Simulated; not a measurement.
# YRh2: further runs on the relaxed cell

One table from this session's results is given with a row withheld; the runs are named, their logs left out.

Computed with an electronic-structure code (DFT PBE, scalar-relativistic, plane waves, PAW, unless a step's input says otherwise).

## The system as given

The structure is cubic, space group Fd-3m (No. 227). The conventional cell has a = 7.546 Å, b = 7.546 Å, c = 7.546 Å, α = 90.00°, β = 90.00°, γ = 90.00°. Y (site symmetry -43m) is surrounded by 12 Rh at 3.13 Å and 4 Y at 3.27 Å. Rh (site symmetry -3m) is surrounded by 6 Rh at 2.67 Å.

Structure file:

```cif
data_structure
_symmetry_space_group_name_H-M 'Fd-3m:1'
_symmetry_Int_Tables_number 227
_cell_length_a 7.5463
_cell_length_b 7.5463
_cell_length_c 7.5463
_cell_angle_alpha 90.000
_cell_angle_beta 90.000
_cell_angle_gamma 90.000
_cell_volume 429.73
loop_
_atom_site_label
_atom_site_type_symbol
_atom_site_symmetry_multiplicity
_atom_site_Wyckoff_symbol
_atom_site_fract_x
_atom_site_fract_y
_atom_site_fract_z
_atom_site_occupancy
Y1 Y 8 a 0.50000 0.00000 0.50000 1
Rh1 Rh 16 d 0.12500 0.62500 0.12500 1
```

It is the result of an earlier relaxation at this level (volume 17.91 Å³/atom; gap on the mesh: none (metal)).

Set-up of the first run:

input.yaml reads:

```yaml
crystal:
  lattice:
    - [0.0, 3.7350288993, 3.7350288993]
    - [3.7350288993, 0.0, 3.7350288993]
    - [3.7350288993, 3.7350288993, 0.0]
  atoms:
    - { symbol: "Y", position: [0.5, 0.5, 0.5] }
    - { symbol: "Y", position: [0.75, 0.75, 0.75] }
    - { symbol: Rh, position: [0.125, 0.125, 0.125] }
    - { symbol: Rh, position: [0.625, 0.125, 0.125] }
    - { symbol: Rh, position: [0.125, 0.125, 0.625] }
    - { symbol: Rh, position: [0.125, 0.625, 0.125] }
basis:
  ecutwfc: 420
kpoints:
  mp_grid: { grid: [8, 8, 8] }
hamiltonian:
  xc: pbe
scf:
  occupations: { method: gaussian, width: 0.1 }
output:
  forces: true
  stress: true
  eigenvalues: true
```

Among the steps run: Point at V/V0 = 0.97; Volume × 1.03; The cell scaled to 0.94 of its volume; The cell scaled to 1.06 of its volume; Point at V/V0 = 0.91; The cell scaled to 1.10 of its volume; Point at V/V0 = 0.88.

One of the session's tables, all rows but one given; the rest of the session is left out.

It belongs to the step «Fit of the equation of state». 

| volume (Å³/atom) | energy above the lowest point (meV/atom) | pressure (GPa) |
| --- | --- | --- |
| 15.757 | 156.7 | 26.36 |
| 16.294 | 82.8 | 18.01 |
| 16.831 | ? | ? |
| 17.368 | 8.1 | 5.02 |
| 17.906 | 0.0 | 0.00 |
| 18.443 | 7.4 | -4.25 |
| 18.980 | 27.9 | -7.83 |
| 19.696 | 72.1 | -11.74 |

**Question.** Estimate the row for volume (Å³/atom) = 16.831.

Worked estimate for «energy above the lowest point (meV/atom)». A straight line through the neighbours (16.294, 82.8) and (17.368, 8.1) gives 82.8 + (8.1 − 82.8) × (16.831 − 16.294) / (17.368 − 16.294) = 45.4; a parabola fitted to 4 rows on both sides gives 34.5.

As computed: energy above the lowest point (meV/atom): 34.6; pressure (GPa): 10.97. In «energy above the lowest point (meV/atom)» the line misses by +10.8 and the parabola by -0.1.

Wall-clock times with 6 atoms in the input, where recorded: PBE single point (7 runs), 6.4 to 11 s each; PBE cell relaxation, 44 s. They ran on one thread (processor not recorded). Each time covers all that its run computed. The program was a development build.
